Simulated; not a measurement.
## Does relaxation matter for the field gradients of Mo₃S₄?

Start: an entry of the Crystallography Open Database (COD).

```yaml
crystal:
  lattice:
    - [4.60000, 2.65581, 3.62667]
    - [-4.60000, 2.65581, 3.62667]
    - [0.00000, -5.31162, 3.62667]
  atoms:
    - { symbol: Mo, position: [0.21290, 0.40550, 0.55040] }
    - { symbol: Mo, position: [0.55040, 0.21290, 0.40550] }
    - { symbol: Mo, position: [0.40550, 0.55040, 0.21290] }
    - { symbol: Mo, position: [0.78710, 0.59450, 0.44960] }
    - { symbol: Mo, position: [0.44960, 0.78710, 0.59450] }
    - { symbol: Mo, position: [0.59450, 0.44960, 0.78710] }
    - { symbol: S, position: [0.21711, 0.21711, 0.21711] }
    - { symbol: S, position: [0.78289, 0.78289, 0.78289] }
    - { symbol: S, position: [0.38690, 0.13180, 0.73680] }
    - { symbol: S, position: [0.73680, 0.38690, 0.13180] }
    - { symbol: S, position: [0.13180, 0.73680, 0.38690] }
    - { symbol: S, position: [0.61310, 0.86820, 0.26320] }
    - { symbol: S, position: [0.26320, 0.61310, 0.86820] }
    - { symbol: S, position: [0.86820, 0.26320, 0.61310] }
```

Atom numbers follow the list; atoms alike are taken as one site, whose name carries the number of the first.

Computed with an electronic-structure code: DFT, PBE, plane waves and PAW (field gradients read without the response of the frozen cores, which leaves them typically 4 to 6 % off), scalar-relativistic, 420 eV cutoff, Γ-centred 5×5×5 k-points, Fermi–Dirac smearing 0.05 eV.

The largest force at the start is 0.31 eV/Å. Relaxing the ions at fixed cell moves them by 0.024 Å at most (atom 8, S) and 0.011 Å rms. End positions:

```
CELL_PARAMETERS angstrom
4.60000 2.65581 3.62667
-4.60000 2.65581 3.62667
0.00000 -5.31162 3.62667
ATOMIC_POSITIONS crystal
Mo 0.21197 0.40549 0.55090
Mo 0.55090 0.21197 0.40549
Mo 0.40549 0.55090 0.21197
Mo 0.78803 0.59451 0.44910
Mo 0.44910 0.78803 0.59451
Mo 0.59451 0.44910 0.78803
S 0.21936 0.21936 0.21936
S 0.78064 0.78064 0.78064
S 0.38723 0.13173 0.73568
S 0.73568 0.38723 0.13173
S 0.13173 0.73568 0.38723
S 0.61277 0.86827 0.26432
S 0.26432 0.61277 0.86827
S 0.86827 0.26432 0.61277
```

```tsv
site	atom	moved (Å)	first shell before	first shell after	V_zz before (10²¹ V/m²)	η before
Mo	1	0.007	5 S at 2.42–2.46 Å; also 2 Mo at 2.70 Å	5 S at 2.42–2.45 Å; also 2 Mo at 2.71 Å	2.14	0.65
S7	7	0.024	3 Mo at 2.44 Å	3 Mo at 2.42 Å	-0.97	0.00
S9	9	0.008	4 Mo at 2.42–2.46 Å	4 Mo at 2.42–2.45 Å	-4.19	0.84
```

**Question.** What are V_zz and η after the relaxation?

**Answer.** 

```
site  atom  V_zz after  η after  change of V_zz
  Mo     1        2.22     0.49           +0.08
  S7     7       -1.19     0.00           -0.22
  S9     9       -4.14     0.88           +0.05
```

The largest change of V_zz is on S7, from -0.97 to -1.19. In per cent, |V_zz| changes by +4 on Mo, -1 on S (all sites that start above 2). Where |V_zz| stays above 0.1, η moves most on Mo, from 0.65 to 0.49.

The run finds no gap above 0.1 eV (a metal, or nearly one), so the gradients can move by 10 % or more with the k-mesh. Without spin–orbit coupling (the program notes it for Mo) the gradients can shift by some per cent, and by up to a factor of two, as the program warns.

Run times: of two timed runs behind this (inputs of 14 atoms), the shorter needed 19 s of wall time and the longer 48 s, on one thread of Intel Xeon 6975P-C (Granite Rapids). Launch command: `dft run input.yaml --threads 1 --pin off --max-ram 3072MiB --backend cpu --events-out ev --progress --plain --runs-dir out`. The hosts were shared, and the program was a development build.
